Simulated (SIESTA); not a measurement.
SiO2:

```
Si O
1.0
     4.91497    0.00000    0.00000
    -2.45748    4.25649    0.00000
     0.00000    0.00000    5.43130
Si O
3 6
Cartesian
  2.3047 0.0000 1.8104
  -1.1523 1.9959 3.6209
  1.3051 2.2606 0.0000
  2.7648 2.4969 4.7892
  3.2374 0.6137 2.9788
  1.3702 1.1459 1.1683
  -1.0873 3.1105 2.4525
  0.7800 3.6428 0.6421
  0.3073 1.7596 4.2630
```

The cell comes from a database or a generator and needn't be the stable form of this composition.

Base run:

```yaml
Program: SIESTA 5.4.2
Functional: PBE
Potentials_or_basis: PseudoDojo 0.4 standard (PBE files)
Basis: SZP (energy shift 0.003 Ry)
Grid_cutoff: 800 Ry
Energy_shift: 0.003 Ry
k_mesh: 6 × 6 × 5
Occupations: fermi-dirac, width 0.05 eV
Spin: no spin polarisation
```

Its results: band gap on the k mesh 6.94 eV, indirect (least direct gap 7.27 eV); pressure 15.5 GPa; largest force 1.124 eV/Å.

Problem. After a change of settings the same cell gave: band gap on the k mesh 6.06 eV, indirect (least direct gap 6.36 eV); pressure 7.4 GPa; largest force 0.482 eV/Å. Which change was it?
A. basis from SZP (energy shift 0.003 Ry) to DZ (energy shift 0.003 Ry)
B. functional from PBE to vdW-DF; basis from SZP (energy shift 0.003 Ry) to DZP (energy shift 0.003 Ry)
C. functional from PBE to VV10; basis from SZP (energy shift 0.003 Ry) to DZP (energy shift 0.003 Ry)
D. basis from SZP (energy shift 0.003 Ry) to TZDP (energy shift 0.003 Ry)

Solution. D.

Caveats: the basis of atomic orbitals isn't converged, which shifts pressures, moduli and gaps; forces of over 1 eV/Å show positions far from the minimum, so gaps and moduli don't describe the material at rest (some runs).

Time and hardware: 13 timed runs behind this (inputs of 9 atoms) took 36 s to 4.5 min of wall time each (median 3 min), on one thread of AMD EPYC 7R43 (Zen 3) or Arm Neoverse V1. Of these: PBE band structure (7 runs), 36 s to 4.5 min each; VV10 single point, 2.8 min; vdW-DF single point, 3.1 min. Launch command of the longest: `siesta < SiO2.fdf > SiO2.out 2>&1`. The times give a sense of scale, and aren't a controlled comparison. The hosts were shared with other jobs, which can slow a run.
